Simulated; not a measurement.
Predict the output of the script below (unnamed code through its Python package).

`wannier_cscaf3.py`
```python
# -*- coding: utf-8 -*-
"""Wannier functions of the anion p bands of CsCaF3."""

from pathlib import Path

import dft as az
import tomllib


def main():
    lattice = az.Lattice.of(
        [4.52053, 0.0, 0.0],
        [0.0, 4.52053, 0.0],
        [0.0, 0.0, 4.52053],
    )
    sites = [
        ("Cs", [0.0, 0.0, 0.0]),
        ("Ca", [0.5, 0.5, 0.5]),
        ("F", [0.0, 0.5, 0.5]),
        ("F", [0.5, 0.0, 0.5]),
        ("F", [0.5, 0.5, 0.0]),
    ]
    cscaf3 = az.Crystal(lattice=lattice)
    for symbol, position in sites:
        cscaf3 = cscaf3.atom(symbol, position)

    calculation = (
        cscaf3.calculation()
        .kpoints(4, 4, 4)
        .functional("pbe")
        .scf(tolerance=1e-07, max_iterations=80)
        .basis(550)
        .occupations("fixed")
        .wannier(mesh=(3, 3, 3), projections=[az.TrialShell("F", "p")], minimise=True)
    )
    result = calculation.run(runs_dir="w90")
    spreads = tomllib.loads(Path(result.output_folder, "results", "wannier.spreads.toml").read_text())
    print("converged:", spreads["converged"], "in", spreads["n_iter"], "steps; least projectability", round(spreads["least_projectability"], 3))
    print("invariant, diagonal, off-diagonal spread (A^2):", *(round(spreads[k], 4) for k in ("omega_i_ang2", "omega_d_ang2", "omega_od_ang2")))
    for function in spreads["wannier"]:
        print("centre", [round(v, 3) for v in function["r"]], "spread", round(function["spread"], 4))


if __name__ == "__main__":
    main()
```

```console
$ python wannier_cscaf3.py
converged: True in 7 steps; least projectability 0.914
invariant, diagonal, off-diagonal spread (A^2): 8.1364 0.0 0.0464
centre [-0.0, 2.26, 2.26] spread 0.7297
centre [2.26, 0.0, 2.26] spread 0.7297
centre [2.26, 2.26, 0.0] spread 0.7297
centre [2.26, 2.26, -0.0] spread 0.999
centre [2.26, 0.0, 2.26] spread 0.999
centre [2.26, -0.0, 2.26] spread 0.999
centre [2.26, 2.26, 0.0] spread 0.999
centre [0.0, 2.26, 2.26] spread 0.999
centre [-0.0, 2.26, 2.26] spread 0.999
```

This cell is a computed structure, which may not be the phase found in nature. Finished in 4.1 s on 1 thread of Intel(R) Xeon(R) Platinum 8259CL CPU @ 2.50GHz (Skylake/Cascade Lake), with other jobs on the host, peak memory 0.43 GiB.

(A comment or docstring line of the script was reworded after the run, the code is as it ran; lines on the test bed's own set-up are left out of the output.)
